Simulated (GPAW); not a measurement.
The system is BiTeBr.

```
CELL_PARAMETERS angstrom
4.30963 0.00000 0.00000
-2.15481 3.73224 0.00000
0.00000 0.00000 6.80777
ATOMIC_POSITIONS crystal
Bi 0.00000 0.00000 0.00615
Te 0.33333 0.66667 0.26093
Br 0.66667 0.33333 0.73292
```

The cell is a database's computed one.

| Property | Result |
| --- | --- |
| Program | GPAW 26.7.0 |
| Task | relaxation of cell and atoms |
| Functional | PBEsol |
| Dispersion | D3(BJ)+ATM |
| Potentials or basis | PAW data sets generated in the run's folder for this functional |
| Cutoff | 600 eV |
| Basis | pw |
| k mesh | 5 × 5 × 3 |
| Occupations | fermi-dirac, width 0.05 eV |
| Spin | no spin polarisation |

At the start: pressure -2.4 GPa; volume 36.50 Å³/atom.

Problem. How do energy, volume and symmetry change on relaxing?

Solution. Over 14 steps the energy falls by 39.8 meV/atom and the volume is 31.88 Å³/atom (-12.7 %); space group P3m1 (No. 156, to 0.05 Å).

The path:
| step | energy change (eV) | largest force (eV/Å) | pressure (GPa) | volume (Å³) |
| --- | --- | --- | --- | --- |
| 1 | 0.0000 | 0.0909 | -2.41 | 109.50 |
| 2 | -0.0122 | 0.0372 | -2.11 | 108.64 |
| 3 | -0.0475 | 0.4431 | 0.01 | 103.34 |
| 4 | -0.0511 | 0.3978 | -0.05 | 103.18 |
| 5 | -0.0752 | 0.3983 | -0.08 | 99.75 |
| 6 | -0.0792 | 0.4022 | -0.11 | 99.37 |
| 7 | -0.1065 | 0.1667 | 0.02 | 95.37 |
| 8 | -0.1094 | 0.0477 | -0.09 | 95.97 |
| 9 | -0.1104 | 0.0701 | 0.01 | 95.84 |
| 10 | -0.1118 | 0.1279 | 0.08 | 95.77 |
| 11 | -0.1147 | 0.1862 | 0.18 | 95.64 |
| 12 | -0.1175 | 0.1646 | 0.17 | 95.57 |
| 13 | -0.1190 | 0.0780 | 0.08 | 95.60 |
| 14 | -0.1193 | 0.0159 | 0.02 | 95.63 |

Final structure:
```
Bi Te Br
1.0
     4.20866    0.00000    0.00000
    -2.10433    3.64481    0.00000
     0.00000    0.00000    6.23404
Bi Te Br
1 1 1
Direct
  0.00000 0.00000 0.00780
  0.33333 0.66667 0.28661
  0.66667 0.33333 0.70558
```

Caveat: the real-space grid changes only in steps as the cell moves.

Time and hardware: the GPAW run behind this (3 atoms in its input) needed 4.4 min of wall time on one thread of Intel Xeon Platinum 8375C (Ice Lake). The host was shared with other jobs.
